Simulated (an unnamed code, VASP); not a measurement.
Given: the input of a run of VASP 6.6.1 on BAs.

The input INCAR:

```
ALGO = Normal
EDIFF = 1E-6
ENCUT = 520
GGA = CA
ISIF = 2
ISMEAR = -1
LASPH = True
LCHARG = False
LREAL = False
LWAVE = False
NBANDS = 11
NELM = 100
PREC = Accurate
SIGMA = 0.05
```

The input KPOINTS:

```
k-points
0
Gamma
  10 10 10
```

The input POSCAR:

```
BAs
1.0
    0.0000000000      2.4043183418      2.4043183418
    2.4043183418      0.0000000000      2.4043183418
    2.4043183418      2.4043183418      0.0000000000
As B
1 1
Direct
    0.7500000000      0.7500000000      0.7500000000
    0.0000000000      0.0000000000      0.0000000000
```

Potentials or basis: VASP PAW LDA potentials, release 64 (As, B).

The run is started by

```sh
$ cat potpaw_LDA.64/As/POTCAR potpaw_LDA.64/B/POTCAR > POTCAR
$ mpirun -np 1 vasp_std > vasp.out
```

**Question.** Translate it to the unnamed code. Potentials there: JTH PAW LDA.

**Answer.** As run (the cutoff follows the program's own potentials):

The input input.yaml:

```yaml
crystal:
  lattice:
    - [0.0, 2.4043183418, 2.4043183418]
    - [2.4043183418, 0.0, 2.4043183418]
    - [2.4043183418, 2.4043183418, 0.0]
  atoms:
    - { symbol: As, position: [0.75, 0.75, 0.75] }
    - { symbol: B, position: [0.0, 0.0, 0.0] }
hamiltonian:
  xc: lda
  pseudopotentials: { kind: paw, xc_functional: lda, accuracy: standard }
kpoints:
  mp_grid: { grid: [10, 10, 10] }
scf:
  occupations: { method: fermi_dirac, width: 0.05 }
output:
  forces: true
  stress: true
  eigenvalues: true
```

Potentials or basis: JTH PAW LDA.

The run is started by

```console
$ dft run input.yaml --threads 2 --pin off --max-ram 5120MiB --backend cpu --events-out ev --progress --plain --runs-dir out
```

Both were run:

|  | VASP | unnamed code | unnamed code less VASP |
| --- | --- | --- | --- |
| gap on the k mesh at the Fermi level (eV) | 1.14 | 1.15 | +0.008 |
| least direct gap on the mesh (eV) | 3.22 | 3.23 | +0.001 |
| pressure (GPa) | -5.6 | -6.5 | -0.85 |

The two sets of potentials don't hold the same shells in valence.

A k mesh can miss the band edges.

Run times:

|  | VASP | unnamed code |
| --- | --- | --- |
| wall time | not given | 3.7 s |
| run on | 1 core | 2 threads |
| processor | AMD EPYC 9R45 (Zen 5) | AMD EPYC 7R43 (Zen 3) |
| launch command | `mpirun -np 1 vasp_std > vasp.out` | `dft run input.yaml --threads 2 --pin off --max-ram 5120MiB --backend cpu --events-out ev --progress --plain --runs-dir out` |

Each run was timed once on a shared host, so it is rough. A time includes anything else that the run computed. The unnamed code was a development build.
